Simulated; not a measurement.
The elements of this relaxed trial crystal are hidden behind letters.

```
lattice vectors (Å)
   3.4728    0.0000    0.0000
   0.0000    3.4728    0.0000
   0.0000    0.0000    3.4728
fractional positions
X 0.0000 0.0000 0.0000
Z 0.5000 0.5000 0.5000
```

Method: DFT PBE, scalar-relativistic, plane waves, PAW. The final run on the 2-atom cell used 420 eV, a Γ-centred 16×16×16 mesh, 0.10 eV smearing and no spin polarisation.

* Space group: Pm-3m (No. 221)
* Conventional cell: a = 3.473 Å
* Volume per atom: 20.94 Å³
* Density: 6.01 g/cm³
* Formation energy: +0.14 eV/atom
* Gap on the 16×16×16 mesh of the 2-atom cell: 0 eV (a metal)

Energies are uncorrected and count from the elements' standard states at the same level.

Problem. X is a p-block element of period 4 and Z is a p-block element of period 4. Which elements are they?

Solution. X = Ge, Z = Se, so the formula is GeSe, here in the caesium chloride type. Density times volume gives a mean mass of 6.01 × 20.94/1.6605 = 75.8 u per atom, and this set has 75.8 u. Ge is surrounded by 8 Se at 3.01 Å and 6 Ge at 3.47 Å; Se has 8 Ge at 3.01 Å and 6 Se at 3.47 Å. Swapping Ge and Se gives the same structure, so either order is right.

Symmetry constrained the relaxation, so the result can be a saddle point. Another cell of GeSe relaxed alike, in Pnma (a cell as deposited in COD), lies 0.37 eV/atom lower, so this cell isn't the stable form at this level.

Wall-clock times, where recorded: PBE single point (2 atoms), 1.4 s; PBE cell relaxation (4 runs, 2 to 8 atoms), 4.6 s to 2.5 min each. They ran on one thread of Intel Xeon at 2.7 GHz. Launch command: `dft run input.yaml --threads 1 --pin off --max-ram 2560MiB --backend cpu --events-out ev --progress --plain --runs-dir out`. Each time covers all that its run computed. The hosts were shared, and the program was a development build.
